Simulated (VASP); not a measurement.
Crystal: Cs2InAgCl6.

```
Cs In Ag Cl
1.0
     0.00000    5.23450    5.23450
     5.23450    0.00000    5.23450
     5.23450    5.23450    0.00000
Cs In Ag Cl
2 1 1 6
Direct
  0.75000 0.75000 0.75000
  0.25000 0.25000 0.25000
  0.00000 0.00000 0.00000
  0.50000 0.50000 0.50000
  0.76021 0.76021 0.23979
  0.23979 0.23979 0.76021
  0.76021 0.23979 0.76021
  0.23979 0.76021 0.76021
  0.23979 0.76021 0.23979
  0.76021 0.23979 0.23979
```

```yaml
Program: VASP 6.6.1
Task: relaxation of cell and atoms
Functional: PBEsol
Dispersion: D3
Potentials_or_basis: VASP PAW PBE potentials, release 64 (Cs_sv, In_d, Ag, Cl)
Cutoff: 600 eV
k_mesh: 4 × 4 × 4
Occupations: fermi-dirac, width 0.05 eV
Spin: no spin polarisation
```

At the start: pressure -0.5 GPa; volume 28.69 Å³/atom.

Problem. How do energy, volume and symmetry change on relaxing?

Solution. Over 5 steps the energy falls by 6.0 meV/atom and the volume is 27.83 Å³/atom (-3.0 %); space group Fm-3m (No. 225, to 0.05 Å).

The path:
```
step  energy change (eV)  largest force (eV/Å)  pressure (GPa)  volume (Å³)
   1              0.0000                0.3192           -0.55       286.85
   2             -0.0358                0.2290           -0.28       282.78
   3             -0.0577                0.0407            0.35       275.41
   4             -0.0584                0.0705            0.25       276.47
   5             -0.0603                0.0191           -0.08       278.31
```

Final structure:
```
Cs In Ag Cl
1.0
     0.00000    5.18205    5.18205
     5.18205    0.00000    5.18205
     5.18205    5.18205    0.00000
Cs In Ag Cl
2 1 1 6
Direct
  0.75000 0.75000 0.75000
  0.25000 0.25000 0.25000
  0.00000 0.00000 0.00000
  0.50000 0.50000 0.50000
  0.75581 0.75581 0.24419
  0.24419 0.24419 0.75581
  0.75581 0.24419 0.75581
  0.24419 0.75581 0.75581
  0.24419 0.75581 0.24419
  0.75581 0.24419 0.24419
```

Caveat: the PAW data sets were made with another functional, which shifts forces and pressure a little.

Run time: the PBEsol+D3 cell relaxation behind this (10 atoms in its input) took 9 min (wall time) on one MPI rank of Intel Xeon 6975P-C (Granite Rapids). Command: `mpirun -np 1 vasp_std > vasp.out`. The host was shared, so the time is rough.
